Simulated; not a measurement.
Crystal: ThSi2.

```
Th Si
1.0
     3.98500    0.00000    0.00000
    -1.99250    3.45111    0.00000
     0.00000    0.00000    4.22000
Th Si
1 2
Direct
  0.00000 0.00000 0.00000
  0.66667 0.33333 0.50000
  0.33333 0.66667 0.50000
```

- Program: an electronic-structure code
- Task: relaxation of cell and atoms
- Functional: revPBE
- Potentials or basis: built-in PAW
- Cutoff: 420 eV (not typed: the program's choice for these potentials)
- k mesh: 8 × 8 × 6
- Occupations: fermi-dirac, width 0.05 eV
- Spin: no spin polarisation

At the start: volume 19.35 Å³/atom.

Question: Where does the relaxation end?

Answer: It ends after 5 steps and the volume is 20.68 Å³/atom (+6.9 %); space group P6/mmm (No. 191, to 0.05 Å).

The path:
```tsv
step	energy change (eV)	largest force (eV/Å)	volume (Å³)
1	0.0000	0.0000	58.04
2	-0.0859	0.0000	63.08
3	-0.1370	0.0000	62.02
4	-0.1371	0.0000	62.03
5	-0.1379	0.0000	62.03
```

Final structure:
```cif
data_structure
_symmetry_space_group_name_H-M 'P 1'
_symmetry_Int_Tables_number 1
_cell_length_a 4.1447
_cell_length_b 4.1447
_cell_length_c 4.1697
_cell_angle_alpha 90.000
_cell_angle_beta 90.000
_cell_angle_gamma 120.000
_cell_volume 62.03
loop_
_atom_site_label
_atom_site_type_symbol
_atom_site_fract_x
_atom_site_fract_y
_atom_site_fract_z
_atom_site_occupancy
Th1 Th 0.00000 0.00000 0.00000 1
Si1 Si 0.66667 0.33333 0.50000 1
Si2 Si 0.33333 0.66667 0.50000 1
```

Caveat: the plane-wave basis is chosen anew once the cell has moved, so the energies of steps on either side of that aren't comparable; the PAW data sets come from PBE, with cores solved anew for the run's functional, which leaves a small shift of forces and pressure.

The revPBE cell relaxation behind this (3 atoms in its input) needed 9.3 s (wall time) on 2 threads of Arm Neoverse V1, with a peak memory of 0.37 GiB. Command: `dft run input.yaml --threads 2 --pin off --max-ram 5632MiB --backend cpu --events-out ev --progress --plain --runs-dir out`. The host was shared, so the time is rough. The program was a development build.
